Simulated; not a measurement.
# ThP: what the functional changes

Aim: hold the geometry of ThP and change the functional (LDA, PBEsol, r²SCAN), with LAPW and PAW, to see how pressure and electronic structure move. Some runs scale the volume too.

Computed with an electronic-structure code (DFT, scalar-relativistic, functionals as named in each step, unless a step's input says otherwise).

**1. The system as given**

The structure is cubic, space group Fm-3m (No. 225). The conventional cell has a = 5.827 Å, b = 5.827 Å, c = 5.827 Å, α = 90.00°, β = 90.00°, γ = 90.00°. Th (site symmetry m-3m) is surrounded by 6 P at 2.91 Å. P (site symmetry m-3m) has 6 Th at 2.91 Å as nearest neighbours.

Structure file:

```cif
data_structure
_symmetry_space_group_name_H-M 'Fm-3m'
_symmetry_Int_Tables_number 225
_cell_length_a 5.8270
_cell_length_b 5.8270
_cell_length_c 5.8270
_cell_angle_alpha 90.000
_cell_angle_beta 90.000
_cell_angle_gamma 90.000
_cell_volume 197.85
loop_
_atom_site_label
_atom_site_type_symbol
_atom_site_symmetry_multiplicity
_atom_site_Wyckoff_symbol
_atom_site_fract_x
_atom_site_fract_y
_atom_site_fract_z
_atom_site_occupancy
Th1 Th 4 a 0.00000 0.00000 0.00000 1
P1 P 4 b 0.50000 0.00000 0.00000 1
```

The file gives the conventional cell by its symmetry; the runs use the cell typed in the input.

Atoms are numbered in the order of the input: Th1, P2.

**2. LDA, LAPW**

input.yaml reads:

```yaml
crystal:
  lattice:
    - [0.0, 2.9135, 2.9135]
    - [2.9135, 0.0, 2.9135]
    - [2.9135, 2.9135, 0.0]
  atoms:
    - { symbol: Th, position: [0.0, 0.0, 0.0] }
    - { symbol: P, position: [0.5, 0.5, 0.5] }
kpoints:
  mp_grid: { grid: [11, 11, 11] }
  band_path:
    path:
      - [0.0, 0.0, 0.0]
      - [0.5, 0.0, 0.5]
      - [0.625, 0.25, 0.625]
      - [0.375, 0.375, 0.75]
      - [0.0, 0.0, 0.0]
      - [0.5, 0.5, 0.5]
      - [0.5, 0.25, 0.75]
      - [0.5, 0.0, 0.5]
    npoints: 5
scf:
  occupations: { method: fermi_dirac, width: 0.08 }
hamiltonian:
  xc: lda
  pseudopotentials: { kind: all_electron, lapw: { basis_error: 0.00025 } }
output:
  forces: true
  stress: true
  eigenvalues: true
```

The program printed (excerpt; [...] marks lines left out):

```text
LAPW: plane waves up to 7.112 Å⁻¹, error target 2.5e-4 eV per atom; small_component_spin mean_spin; P in spheres of 1.306 Å, 13 of its electrons in bands, Dirac shells []; Th in spheres of 1.608 Å, 30 of its electrons in bands, Dirac shells []
[...]
Pseudopotentials: kind: all_electron
Pseudopotential: Th, LAPW, valence charge 30, Koelling and Harmon's equation, gaussian nucleus
Pseudopotential: P, LAPW, valence charge 13, Koelling and Harmon's equation, gaussian nucleus
Functional definition: SPW92
[...]
Crystal: 2 atoms, lattice volume = 49.462 Å³
Basis set: ecut = 192.69525632011334 eV, 307 PW (Γ), exchange–correlation at level 2
Bands: 26, of which v1, the nominal top of the filled ones, is band 22 counted from 1 (21 counted from 0)
Symmetry: 48 space group operations
Space group: Fm-3m (ITA 225), of the structure as read, at distance tolerance 3.7e-5 Å
k-points: 56 of 1331
[...]
SCF iter   1: F=—  HF=-728224.491876 eV  |F-HF|=—  |Δ(HF+E_count)|=         —  Δρ=2.99e-2  dr2=9.37e-1  ethr=2.18e-3  ⟨swp⟩=2.0  Hψ=9529  notcnv=0
[...]
the basis was enlarged: its passes take 190.0 KiB over the memory plan, 1 of 1 planned eigensolver slots
[...]
SCF iter  10: F=-728224.209830 eV  HF=-728224.209830 eV  |F-HF|=1.07e-7  |Δ(HF+E_count)|=   9.08e-9  Δρ=8.50e-6  dr2=7.86e-8  ethr=8.45e-10  ⟨swp⟩=2.8  Hψ=4643  notcnv=0
[...]
NSCF: frozen V_eff on 36 k-points
SCF converged after 10 iterations
Free energy (F): -728224.209830 eV
[...]
E sigma→0 (E₀):  -728224.196777 eV
Entropy (-TS):   -0.026106 eV (-13.053 meV/atom)
Fermi energy:    16.804209 eV
[...]
--- Forces (eV/Å), atoms counted from 1 ---
  atom   1  Th    -0.00000000     0.00000000    -0.00000000
  atom   2  P      0.00000000    -0.00000000     0.00000000
[...]
--- Stress (GPa, compression-positive) ---
       -3.073046      -0.000000       0.000000
       -0.000000      -3.073046      -0.000000
        0.000000      -0.000000      -3.073046
  P = ⅓ Tr σ = -3.0730 GPa (-30.730 kbar)
--- Band table (eV; the first three rows and the last of 56) ---
  k-point 0: bands = ["-258.6914", "-166.3639", "-166.3639", "-166.3639", "-149.8786", "-101.2163", "-101.2163", "-101.2163", "-67.0553", "-67.0553", "-67.0553", "-67.0516", "-67.0516", "-22.8050", "-0.4037", "-0.4037", "-0.4037", "5.8066", "15.1953", "15.1953", "15.1953", "16.9740", [...]
[...]
```

It took 28 s on 1 thread, shared host.

Read from it: pressure -3.07 GPa; no gap.

**3. LDA, PAW**

input.yaml: that of step 2 with these lines changed.

```diff
@@ -25,3 +25,3 @@
   xc: lda
-  pseudopotentials: { kind: all_electron, lapw: { basis_error: 0.00025 } }
+  pseudopotentials: { kind: paw }
 output:
@@ -30 +30,2 @@
   eigenvalues: true
+  efg: { contact_densities: true }
```

The program printed (excerpt; [...] marks lines left out):

```text
Th: output.efg is read without spin–orbit coupling, which moves field gradients at and beside such atoms by some per cent and up to a factor of two; PAW files take it under magnetization.noncollinear and magnetization.spin_orbit
[...]
Pseudopotentials: kind: paw
Pseudopotential: Th, paw, valence charge 12, recommended cutoff 420 eV (normal)
Pseudopotential: P, paw, valence charge 5, recommended cutoff 420 eV (normal)
[... 1 set-up line as earlier in the session ...]
[...]
Crystal: 2 atoms, lattice volume = 49.462 Å³
Basis set: ecut = 420 eV, 941 PW (Γ)
Bands: 13, of which v1, the nominal top of the filled ones, is band 9 counted from 1 (8 counted from 0)
[... 2 set-up lines as earlier in the session ...]
k-points: 56 of 1331
[...]
--- Forces (eV/Å), atoms counted from 1 ---
  atom   1  Th    -0.00000000     0.00000000     0.00000000
  atom   2  P      0.00000000    -0.00000000    -0.00000000
[...]
--- Stress (GPa, compression-positive) ---
       -3.133575      -0.000000       0.000000
        0.000000      -3.133575      -0.000000
        0.000000       0.000000      -3.133575
  P = ⅓ Tr σ = -3.1336 GPa (-31.336 kbar)
--- PAW observables at the nuclei: V_zz in 10²¹ V/m², potentials from the cell's mean, atoms counted from 1 ---
  atom   1  Th V_zz =    -0.000000   η = 0.0000   by run symmetry: forbidden
            electrostatic potential = -20418.737252 V   contact ρ = 30952377.554744 e/Å³
  atom   2  P  V_zz =    +0.000000   η = 0.0000   by run symmetry: forbidden
            electrostatic potential = -1503.482485 V   contact ρ = 15879.698664 e/Å³
--- Band table (eV; the first three rows and the last of 56) ---
  k-point 0: bands = ["-26.7205", "-4.3095", "-4.3095", "-4.3095", "1.9046", "11.2926", "11.2926", "11.2926", "13.0726", "13.0726", "13.0726", "14.1545", "14.2194"]
[...]
```

Wall time 9.1 s (1 thread, shared host).

This run gives: pressure -3.13 GPa; no gap.

**4. LDA, LAPW, volume × 1.04**

input.yaml reads:

```yaml
crystal:
  lattice:
    - [0.0, 2.951839923, 2.951839923]
    - [2.951839923, 0.0, 2.951839923]
    - [2.951839923, 2.951839923, 0.0]
  atoms:
    - { symbol: Th, position: [0.0, 0.0, 0.0] }
    - { symbol: P, position: [0.5, 0.5, 0.5] }
kpoints:
  mp_grid: { grid: [11, 11, 11] }
scf:
  occupations: { method: fermi_dirac, width: 0.08 }
hamiltonian:
  xc: lda
  pseudopotentials: { kind: all_electron, lapw: { basis_error: 0.00025 } }
output:
  forces: true
  stress: true
  eigenvalues: true
```

The program printed (excerpt; [...] marks lines left out):

```text
LAPW: plane waves up to 7.006 Å⁻¹, error target 2.5e-4 eV per atom; small_component_spin mean_spin; P in spheres of 1.325 Å, 13 of its electrons in bands, Dirac shells []; Th in spheres of 1.627 Å, 30 of its electrons in bands, Dirac shells []
[...]
[... 4 set-up lines as earlier in the session ...]
[...]
Crystal: 2 atoms, lattice volume = 51.441 Å³
Basis set: ecut = 186.9908542390526 eV, 307 PW (Γ), exchange–correlation at level 2
Bands: 26, of which v1, the nominal top of the filled ones, is band 22 counted from 1 (21 counted from 0)
[... 2 set-up lines as earlier in the session ...]
k-points: 56 of 1331
[...]
the search or the solves at the SCF's close seem to have found levels that the self-consistency loop had missed (the run counts 1). By its estimate they hold 1.69e-10 electrons. The energies and the density leave them out; if the run goes on with those levels, later outputs use [...]
SCF converged after 9 iterations
Free energy (F): -728224.146204 eV
[...]
E sigma→0 (E₀):  -728224.132684 eV
Entropy (-TS):   -0.027039 eV (-13.519 meV/atom)
Fermi energy:    16.115618 eV
[...]
--- Forces (eV/Å), atoms counted from 1 ---
  atom   1  Th    -0.00000000     0.00000000     0.00000000
  atom   2  P      0.00000000    -0.00000000    -0.00000000
[...]
--- Stress (GPa, compression-positive) ---
       -7.086016      -0.000000      -0.000000
       -0.000000      -7.086016       0.000000
       -0.000000       0.000000      -7.086016
  P = ⅓ Tr σ = -7.0860 GPa (-70.860 kbar)
--- Band table (eV; the first three rows and the last of 56) ---
[... band rows left out ...]
[...]
```

It took 22 s on 1 thread, shared host.

Read from it: pressure -7.09 GPa; no gap.

**5. LDA, PAW, volume × 1.04**

input.yaml: that of step 4 with these lines changed.

```diff
@@ -14,3 +14,3 @@
   xc: lda
-  pseudopotentials: { kind: all_electron, lapw: { basis_error: 0.00025 } }
+  pseudopotentials: { kind: paw }
 output:
@@ -19 +19,2 @@
   eigenvalues: true
+  efg: { contact_densities: true }
```

The program printed (excerpt; [...] marks lines left out):

```text
Th: output.efg is read without spin–orbit coupling, which moves field gradients at and beside such atoms by some per cent and up to a factor of two; PAW files take it under magnetization.noncollinear and magnetization.spin_orbit
[...]
[... 4 set-up lines as earlier in the session ...]
[...]
Crystal: 2 atoms, lattice volume = 51.441 Å³
Basis set: ecut = 420 eV, 965 PW (Γ)
Bands: 13, of which v1, the nominal top of the filled ones, is band 9 counted from 1 (8 counted from 0)
[... 2 set-up lines as earlier in the session ...]
k-points: 56 of 1331
[...]
--- Forces (eV/Å), atoms counted from 1 ---
  atom   1  Th    -0.00000000     0.00000000     0.00000000
  atom   2  P      0.00000000    -0.00000000     0.00000000
[...]
--- Stress (GPa, compression-positive) ---
       -7.140252       0.000000       0.000000
       -0.000000      -7.140252      -0.000000
        0.000000      -0.000000      -7.140252
  P = ⅓ Tr σ = -7.1403 GPa (-71.403 kbar)
--- PAW observables at the nuclei: V_zz in 10²¹ V/m², potentials from the cell's mean, atoms counted from 1 ---
  atom   1  Th V_zz =    -0.000000   η = 0.0000   by run symmetry: forbidden
            electrostatic potential = -20417.783054 V   contact ρ = 30952368.633876 e/Å³
  atom   2  P  V_zz =    -0.000000   η = 0.0000   by run symmetry: forbidden
            electrostatic potential = -1502.634462 V   contact ρ = 15879.791813 e/Å³
--- Band table (eV; the first three rows and the last of 56) ---
  k-point 0: bands = ["-27.4333", "-5.0161", "-5.0161", "-5.0161", "1.4499", "10.7499", "10.7499", "10.7499", "12.5353", "12.5353", "12.5353", "13.5446", "13.6203"]
[...]
```

Run time: 7.6 s. Hardware: 1 thread, shared host.

In short: pressure -7.14 GPa; no gap.

**6. PBEsol, LAPW**

input.yaml reads:

```yaml
crystal:
  lattice:
    - [0.0, 2.9135, 2.9135]
    - [2.9135, 0.0, 2.9135]
    - [2.9135, 2.9135, 0.0]
  atoms:
    - { symbol: Th, position: [0.0, 0.0, 0.0] }
    - { symbol: P, position: [0.5, 0.5, 0.5] }
kpoints:
  mp_grid: { grid: [11, 11, 11] }
  band_path:
    path:
      - [0.0, 0.0, 0.0]
      - [0.5, 0.0, 0.5]
      - [0.625, 0.25, 0.625]
      - [0.375, 0.375, 0.75]
      - [0.0, 0.0, 0.0]
      - [0.5, 0.5, 0.5]
      - [0.5, 0.25, 0.75]
      - [0.5, 0.0, 0.5]
    npoints: 5
scf:
  occupations: { method: fermi_dirac, width: 0.08 }
hamiltonian:
  xc: pbesol
  pseudopotentials: { kind: all_electron, lapw: { basis_error: 0.00025 } }
output:
  forces: true
  stress: true
  eigenvalues: true
```

The program printed (excerpt; [...] marks lines left out):

```text
LAPW: plane waves up to 7.111 Å⁻¹, error target 2.5e-4 eV per atom; small_component_spin mean_spin; P in spheres of 1.304 Å, 13 of its electrons in bands, Dirac shells []; Th in spheres of 1.610 Å, 30 of its electrons in bands, Dirac shells []
[...]
[... 3 set-up lines as earlier in the session ...]
Functional definition: PBEsol
[...]
Crystal: 2 atoms, lattice volume = 49.462 Å³
Basis set: ecut = 192.6383810662638 eV, 307 PW (Γ), exchange–correlation at level 2
Bands: 26, of which v1, the nominal top of the filled ones, is band 22 counted from 1 (21 counted from 0)
[... 2 set-up lines as earlier in the session ...]
k-points: 56 of 1331
[...]
the basis was enlarged: its passes take 470.1 KiB over the memory plan, 1 of 1 planned eigensolver slots
[...]
SCF iter  10: F=-728421.774692 eV  HF=-728421.774692 eV  |F-HF|=4.85e-8  |Δ(HF+E_count)|=   8.15e-9  Δρ=5.93e-6  dr2=3.87e-8  ethr=7.28e-10  ⟨swp⟩=2.0  Hψ=4453  notcnv=0
[...]
NSCF: frozen V_eff on 36 k-points
SCF converged after 10 iterations
Free energy (F): -728421.774692 eV
[...]
E sigma→0 (E₀):  -728421.761731 eV
Entropy (-TS):   -0.025923 eV (-12.961 meV/atom)
Fermi energy:    16.920574 eV
[...]
--- Forces (eV/Å), atoms counted from 1 ---
  atom   1  Th    -0.00000000     0.00000000    -0.00000000
  atom   2  P      0.00000000    -0.00000000    -0.00000000
[...]
--- Stress (GPa, compression-positive) ---
       -1.467487      -0.000000       0.000000
       -0.000000      -1.467487       0.000000
        0.000000       0.000000      -1.467487
  P = ⅓ Tr σ = -1.4675 GPa (-14.675 kbar)
--- Band table (eV; the first three rows and the last of 56) ---
[... band rows left out ...]
[...]
```

It took 28 s on 1 thread, shared host.

Result: pressure -1.47 GPa; no gap.

**7. PBEsol, PAW**

input.yaml: that of step 6 with these lines changed.

```diff
@@ -25,3 +25,3 @@
   xc: pbesol
-  pseudopotentials: { kind: all_electron, lapw: { basis_error: 0.00025 } }
+  pseudopotentials: { kind: paw }
 output:
@@ -30 +30,2 @@
   eigenvalues: true
+  efg: { contact_densities: true }
```

The program printed (excerpt; [...] marks lines left out):

```text
Th: output.efg is read without spin–orbit coupling, which moves field gradients at and beside such atoms by some per cent and up to a factor of two; PAW files take it under magnetization.noncollinear and magnetization.spin_orbit
[...]
[... 4 set-up lines as earlier in the session ...]
[...]
Crystal: 2 atoms, lattice volume = 49.462 Å³
Basis set: ecut = 420 eV, 941 PW (Γ), exchange–correlation on 60×60×60 points (8 copies of the dense FFT grid, shifted against one another)
Bands: 13, of which v1, the nominal top of the filled ones, is band 9 counted from 1 (8 counted from 0)
[... 2 set-up lines as earlier in the session ...]
k-points: 56 of 1331
[...]
--- Forces (eV/Å), atoms counted from 1 ---
  atom   1  Th    -0.00000000     0.00000000    -0.00000000
  atom   2  P      0.00000000    -0.00000000    -0.00000000
[...]
--- Stress (GPa, compression-positive) ---
       -1.518934       0.000000       0.000000
        0.000000      -1.518934       0.000000
        0.000000       0.000000      -1.518934
  P = ⅓ Tr σ = -1.5189 GPa (-15.189 kbar)
--- PAW observables at the nuclei: V_zz in 10²¹ V/m², potentials from the cell's mean, atoms counted from 1 ---
  atom   1  Th V_zz =    +0.000000   η = 0.0000   by run symmetry: forbidden
            electrostatic potential = -20418.474320 V   contact ρ = 31035264.065073 e/Å³
  atom   2  P  V_zz =    +0.000000   η = 0.0000   by run symmetry: forbidden
            electrostatic potential = -1503.042426 V   contact ρ = 15961.881342 e/Å³
--- Band table (eV; the first three rows and the last of 56) ---
  k-point 0: bands = ["-26.4908", "-4.1511", "-4.1511", "-4.1511", "2.0024", "11.4082", "11.4082", "11.4082", "13.1896", "13.1896", "13.1896", "14.2965", "14.3299"]
[...]
```

Run time: 9.4 s. Hardware: 1 thread, shared host.

Read from it: pressure -1.52 GPa; no gap.

**8. PBEsol, LAPW, volume × 1.04**

input.yaml reads:

```yaml
crystal:
  lattice:
    - [0.0, 2.951839923, 2.951839923]
    - [2.951839923, 0.0, 2.951839923]
    - [2.951839923, 2.951839923, 0.0]
  atoms:
    - { symbol: Th, position: [0.0, 0.0, 0.0] }
    - { symbol: P, position: [0.5, 0.5, 0.5] }
kpoints:
  mp_grid: { grid: [11, 11, 11] }
scf:
  occupations: { method: fermi_dirac, width: 0.08 }
hamiltonian:
  xc: pbesol
  pseudopotentials: { kind: all_electron, lapw: { basis_error: 0.00025 } }
output:
  forces: true
  stress: true
  eigenvalues: true
```

The program printed (excerpt; [...] marks lines left out):

```text
LAPW: plane waves up to 7.006 Å⁻¹, error target 2.5e-4 eV per atom; small_component_spin mean_spin; P in spheres of 1.323 Å, 13 of its electrons in bands, Dirac shells []; Th in spheres of 1.629 Å, 30 of its electrons in bands, Dirac shells []
[...]
[... 4 set-up lines as earlier in the session ...]
[...]
Crystal: 2 atoms, lattice volume = 51.441 Å³
Basis set: ecut = 186.98863705438404 eV, 307 PW (Γ), exchange–correlation at level 2
Bands: 26, of which v1, the nominal top of the filled ones, is band 22 counted from 1 (21 counted from 0)
[... 2 set-up lines as earlier in the session ...]
k-points: 56 of 1331
[...]
the basis was enlarged: its passes take 470.1 KiB over the memory plan, 1 of 1 planned eigensolver slots
[...]
SCF iter  10: F=-728421.730225 eV  HF=-728421.730225 eV  |F-HF|=8.28e-8  |Δ(HF+E_count)|=   1.49e-8  Δρ=7.31e-6  dr2=6.26e-8  ethr=9.60e-10  ⟨swp⟩=2.8  Hψ=4659  notcnv=0
[...]
SCF converged after 10 iterations
Free energy (F): -728421.730225 eV
[...]
E sigma→0 (E₀):  -728421.716814 eV
Entropy (-TS):   -0.026821 eV (-13.411 meV/atom)
Fermi energy:    16.233284 eV
[...]
--- Forces (eV/Å), atoms counted from 1 ---
  atom   1  Th    -0.00000000     0.00000000    -0.00000000
  atom   2  P      0.00000000    -0.00000000    -0.00000000
[...]
--- Stress (GPa, compression-positive) ---
       -5.587362      -0.000000      -0.000000
       -0.000000      -5.587362       0.000000
       -0.000000       0.000000      -5.587362
  P = ⅓ Tr σ = -5.5874 GPa (-55.874 kbar)
--- Band table (eV; the first three rows and the last of 56) ---
[... band rows left out ...]
[...]
```

Run time: 24 s. Hardware: 1 thread, shared host.

In short: pressure -5.59 GPa; no gap.

**9. PBEsol, PAW, volume × 1.04**

input.yaml: that of step 8 with these lines changed.

```diff
@@ -14,3 +14,3 @@
   xc: pbesol
-  pseudopotentials: { kind: all_electron, lapw: { basis_error: 0.00025 } }
+  pseudopotentials: { kind: paw }
 output:
@@ -19 +19,2 @@
   eigenvalues: true
+  efg: { contact_densities: true }
```

The program printed (excerpt; [...] marks lines left out):

```text
Th: output.efg is read without spin–orbit coupling, which moves field gradients at and beside such atoms by some per cent and up to a factor of two; PAW files take it under magnetization.noncollinear and magnetization.spin_orbit
[...]
[... 4 set-up lines as earlier in the session ...]
[...]
Crystal: 2 atoms, lattice volume = 51.441 Å³
Basis set: ecut = 420 eV, 965 PW (Γ), exchange–correlation on 60×60×60 points (8 copies of the dense FFT grid, shifted against one another)
Bands: 13, of which v1, the nominal top of the filled ones, is band 9 counted from 1 (8 counted from 0)
[... 2 set-up lines as earlier in the session ...]
k-points: 56 of 1331
[...]
--- Forces (eV/Å), atoms counted from 1 ---
  atom   1  Th    -0.00000000     0.00000000    -0.00000000
  atom   2  P      0.00000000    -0.00000000    -0.00000000
[...]
--- Stress (GPa, compression-positive) ---
       -5.634697      -0.000000       0.000000
       -0.000000      -5.634697      -0.000000
       -0.000000       0.000000      -5.634697
  P = ⅓ Tr σ = -5.6347 GPa (-56.347 kbar)
--- PAW observables at the nuclei: V_zz in 10²¹ V/m², potentials from the cell's mean, atoms counted from 1 ---
  atom   1  Th V_zz =    +0.000000   η = 0.0000   by run symmetry: forbidden
            electrostatic potential = -20417.519800 V   contact ρ = 31035254.397912 e/Å³
  atom   2  P  V_zz =    -0.000000   η = 0.0000   by run symmetry: forbidden
            electrostatic potential = -1502.194869 V   contact ρ = 15961.954563 e/Å³
--- Band table (eV; the first three rows and the last of 56) ---
  k-point 0: bands = ["-27.2062", "-4.8596", "-4.8596", "-4.8596", "1.5479", "10.8648", "10.8648", "10.8648", "12.6545", "12.6545", "12.6545", "13.6873", "13.7327"]
[...]
```

Wall time 7.8 s (1 thread, shared host).

In short: pressure -5.63 GPa; no gap.

**10. r²SCAN, LAPW**

input.yaml reads:

```yaml
crystal:
  lattice:
    - [0.0, 2.9135, 2.9135]
    - [2.9135, 0.0, 2.9135]
    - [2.9135, 2.9135, 0.0]
  atoms:
    - { symbol: Th, position: [0.0, 0.0, 0.0] }
    - { symbol: P, position: [0.5, 0.5, 0.5] }
kpoints:
  mp_grid: { grid: [11, 11, 11] }
  band_path:
    path:
      - [0.0, 0.0, 0.0]
      - [0.5, 0.0, 0.5]
      - [0.625, 0.25, 0.625]
      - [0.375, 0.375, 0.75]
      - [0.0, 0.0, 0.0]
      - [0.5, 0.5, 0.5]
      - [0.5, 0.25, 0.75]
      - [0.5, 0.0, 0.5]
    npoints: 5
scf:
  occupations: { method: fermi_dirac, width: 0.08 }
hamiltonian:
  xc: r2scan
  pseudopotentials: { kind: all_electron, lapw: { basis_error: 0.00025 } }
output:
  forces: true
  stress: true
  eigenvalues: true
```

The program printed (excerpt; [...] marks lines left out):

```text
LAPW: plane waves up to 7.107 Å⁻¹, error target 2.5e-4 eV per atom; small_component_spin mean_spin; P in spheres of 1.303 Å, 13 of its electrons in bands, Dirac shells []; Th in spheres of 1.611 Å, 30 of its electrons in bands, Dirac shells []
[...]
[... 3 set-up lines as earlier in the session ...]
Functional definition: r2SCAN
[...]
Crystal: 2 atoms, lattice volume = 49.462 Å³
Basis set: ecut = 192.4651753634921 eV, 307 PW (Γ), exchange–correlation at level 3
Bands: 26, of which v1, the nominal top of the filled ones, is band 22 counted from 1 (21 counted from 0)
[... 2 set-up lines as earlier in the session ...]
k-points: 56 of 1331
[...]
the basis was enlarged: its passes take 6.7 MiB over the memory plan, 1 of 1 planned eigensolver slots
[...]
SCF iter   2: F=-728706.299066 eV  HF=-728706.299062 eV  |F-HF|=3.65e-6  |Δ(HF+E_count)|=   9.32e-6  Δρ=3.22e-5  dr2=6.42e-8  dr2_τ=3.89e-8  ethr=4.34e-10  ⟨swp⟩=3.0  Hψ=4944  notcnv=0
[...]
the run goes on from the SCF that solved its state again
NSCF: frozen V_eff on 36 k-points
SCF converged after 12 iterations
Free energy (F): -728706.299066 eV
[...]
E sigma→0 (E₀):  -728706.287037 eV
Entropy (-TS):   -0.024057 eV (-12.028 meV/atom)
Fermi energy:    17.283088 eV
[...]
--- Forces (eV/Å), atoms counted from 1 ---
  atom   1  Th    -0.00000000     0.00000000     0.00000000
  atom   2  P      0.00000000    -0.00000000    -0.00000000
[...]
--- Stress (GPa, compression-positive) ---
        2.673392      -0.000000       0.000000
       -0.000000       2.673392       0.000000
        0.000000       0.000000       2.673392
  P = ⅓ Tr σ = 2.6734 GPa (26.734 kbar)
--- Band table (eV; the first three rows and the last of 56) ---
[... band rows left out ...]
[...]
```

It took 69 s on 1 thread, shared host.

Result: pressure 2.67 GPa; no gap.

[end of part 1 of 2]
